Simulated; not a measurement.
Cu on a Te site in Te2Mo

These are results of DFT PBE+D3(BJ), scalar-relativistic, plane waves, PAW, not measurements. Settings: 420 eV cutoff, 2×2×2 k-mesh, shifted by half a step, Gaussian smearing of 0.01 eV, collinear spin.

Host crystal, relaxed:

```
Te Mo
1.0
     3.49523    0.00000    0.00000
    -1.74762    3.02696    0.00000
     0.00000    0.00000    7.62440
Te Mo
2 1
Cartesian
  0.0000 2.0180 5.8053
  0.0000 2.0180 1.8191
  0.0000 0.0000 0.0000
```

Supercell of 36 atoms, rows in host cell vectors: -2 0 -1; 2 2 -1; 0 -2 -1. Atoms relax at the host's cell from a start displaced at random by 0.05 Å near the defect, so other minima may exist. The cell is small, so energies carry finite-size errors of tenths of an eV. The host's Kohn–Sham gap is 0.87 eV. Atoms are taken from and returned to the elements' standard states. Charged cells are corrected for image charges with the computed static dielectric tensor (mean 15.4) and aligned with the host's potential at far atoms (alignment terms reach 0.21 eV; the program doubts the alignment in some charges, where it is up to 0.21 eV). No band-filling term is added, and the Fermi level counts from the host's valence band top.

Spin-orbit coupling is left out, which matters for the bands and energies of heavy elements. Starting moments were lost in some runs.

Defect: Cu on a Te site set at (0.333, 0.667, 0.761) of the host cell. Before relaxation its nearest neighbours are 3 Mo at 2.72 Å.

| charge | E_f at the valence band top (eV) | over the neutral state (eV) | moment (μB) | largest move (Å) | atoms near the site |
| --- | --- | --- | --- | --- | --- |
| +1 | 2.45 | -0.41 | 0.00 | 0.12 | 3 Mo at 2.64 Å |
| 0 | 2.86 | 0.00 | 1.00 | 0.22 | 2 Mo at 2.61 Å, 1 Mo at 2.62 Å, 1 Te at 3.32 Å, 1 Te at 3.33 Å |
| -1 | 3.56 | 0.70 | 2.00 | 0.30 | 3 Mo at 2.60 Å, 1 Te at 3.33 Å |

Among the charges computed the stable one is +1 at the valence band top, changing to 0 at 0.41 eV, changing to -1 at 0.70 eV.

Wall-clock times with 36 atoms in the input, where recorded: PBE+D3(BJ) single point, 38 s on 4 threads of Arm Neoverse V2; PBE+D3(BJ) relaxation (3 runs), 6.5 to 9.1 min each on 4 threads of Intel Xeon 6975P-C (Granite Rapids). Launch command: `dft run input.yaml --threads 4 --pin off --max-ram 10240MiB --backend cpu --events-out ev --progress --plain --runs-dir out`. Each time covers all that its run computed. The machines were shared, and the program was a development build.
